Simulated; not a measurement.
**CrCl$_{3}$ (R-3)**

These are results of an electronic-structure code, DFT PBEsol, scalar-relativistic, plane waves, PAW, not measurements.

Settings: cutoff 420 eV, Γ-centred mesh 6×6×6 on the computed 8-atom cell, Gaussian smearing of 0.02 eV; collinear spin from starting moments 2.87 2.87 0 0 0 0 0 0 μB.

The structure is relaxed at this level of theory with its symmetry kept. Whether it is the stable form of this composition wasn't checked.

```cif
data_structure
_symmetry_space_group_name_H-M 'P 1'
_symmetry_Int_Tables_number 1
_cell_length_a 7.0279
_cell_length_b 7.0279
_cell_length_c 7.0279
_cell_angle_alpha 49.946
_cell_angle_beta 49.946
_cell_angle_gamma 49.946
_cell_volume 187.14
loop_
_atom_site_label
_atom_site_type_symbol
_atom_site_fract_x
_atom_site_fract_y
_atom_site_fract_z
_atom_site_occupancy
Cr1 Cr 0.33337 0.33337 0.33337 1
Cr2 Cr 0.66663 0.66663 0.66663 1
Cl1 Cl 0.71523 0.07152 0.42820 1
Cl2 Cl 0.92848 0.57180 0.28477 1
Cl3 Cl 0.07152 0.42820 0.71523 1
Cl4 Cl 0.57180 0.28477 0.92848 1
Cl5 Cl 0.28477 0.92848 0.57180 1
Cl6 Cl 0.42820 0.71523 0.07152 1
```

(1) Formation energy from the elements' standard states (uncorrected)?

(2) Kohn–Sham band gap?

(3) Löwdin character of the top 1 eV of the valence band?

(4) Löwdin character of the lowest 1 eV of the conduction band?

(5) Electron masses at the edge by Cartesian direction of the computed cell, whose vectors are (2.967, 1.713, 6.136), (-2.967, 1.713, 6.136), (0.000, -3.426, 6.136) Å (m_e; degenerate bands sorted by energy; no spin-orbit coupling)?

(6) Hole masses at the edge by Cartesian direction of the computed cell, whose vectors are (2.967, 1.713, 6.136), (-2.967, 1.713, 6.136), (0.000, -3.426, 6.136) Å (m_e; degenerate bands sorted by energy; no spin-orbit coupling)?

(7) Bader charges (e)?

(8) Total moment?

(9) Site moments (μB; atoms counted from 1 over the whole cell)?

Each cell of CrCl3 holds layers, and where no dispersion correction was added their binding is poorly described.

Only this magnetic start was tried.

## Answers

(1) -1.180 eV/atom.

(2) 1.65 eV, indirect from L to (0.094, 0.385, -0.417) (the valley at (-0.440, 0.000, -0.560) lies within 0.03 eV, so the order isn't resolved).

(3) Cr 3d 71 %, Cl 3p 27 %.

(4) Cr 3d 75 %, Cl 3p 21 % (semilocal functionals without a Hubbard U place empty 3d levels too low).

(5) x: 5.4; y: 3.0; z: 2.4.

(6) x: 1.8; y: 3.2; z: 7.0.

(7) Cr (2 in the cell) 1.48, Cl (6 in the cell) -0.49.

(8) 6.00 μB per cell.

(9) Cr (atom 1) 2.61, Cr (atom 2) 2.61.

Cost: 8 runs of about 28 core-minutes in all, on AMD EPYC 7R43 (Zen 3) (shared hosts).